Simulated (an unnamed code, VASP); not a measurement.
## MnS: VASP beside the unnamed code

```xyz
2
Lattice="0.0000 2.6045 2.6045 2.6045 0.0000 2.6045 2.6045 2.6045 0.0000" Properties=species:S:1:pos:R:3 pbc="T T T"
Mn    0.0000    0.0000    0.0000
S     2.6045    2.6045    2.6045
```

Alike in both runs: task single point; functional PBE; k mesh 12 × 12 × 12; occupations gaussian, width 0.05 eV; no spin polarisation.

|  | VASP | unnamed code |
| --- | --- | --- |
| version | VASP 6.6.1 | unnamed code |
| potentials or method | VASP PAW PBE potentials, release 64 (Mn_pv, S) | scalar-relativistic, plane waves, PAW |
| plane-wave cutoff (eV) | 520 | 420 |
| valence electrons in the cell | 19 | 21 |

|  | VASP | unnamed code | unnamed code less VASP |
| --- | --- | --- | --- |
| gap on the k mesh at the Fermi level (eV) | none | none | - |
| pressure (GPa) | -23.4 | -23.5 | -0.12 |

A gap of «none» marks a metal or a gap that the smearing closes. The two sets of potentials don't hold the same shells in valence.

Caveats: so large a pressure means that the cell lies far from this level's equilibrium, or that cutoff or potentials fall short (VASP); the run has no spin polarisation; semilocal functionals often make such compounds metallic where correlation or magnetic order opens a gap, which also shifts bond lengths. Spin polarisation is off, so any magnetic state and its effect on volume and gap are missing. With open d or f shells a metallic result of PBE can be an artefact of self-interaction; +U or a hybrid may open a gap.

Time and hardware:

- unnamed code: 1.9 s of wall time on 1 thread of an Arm Neoverse V2, started by `dft run input.yaml --threads 1 --pin off --max-ram 2560MiB --backend cpu --events-out ev --progress --plain --runs-dir out`.

Each time is that of a single run on a shared host, so it is rough. A run may also have computed things that aren't shown. The unnamed code was a development build.
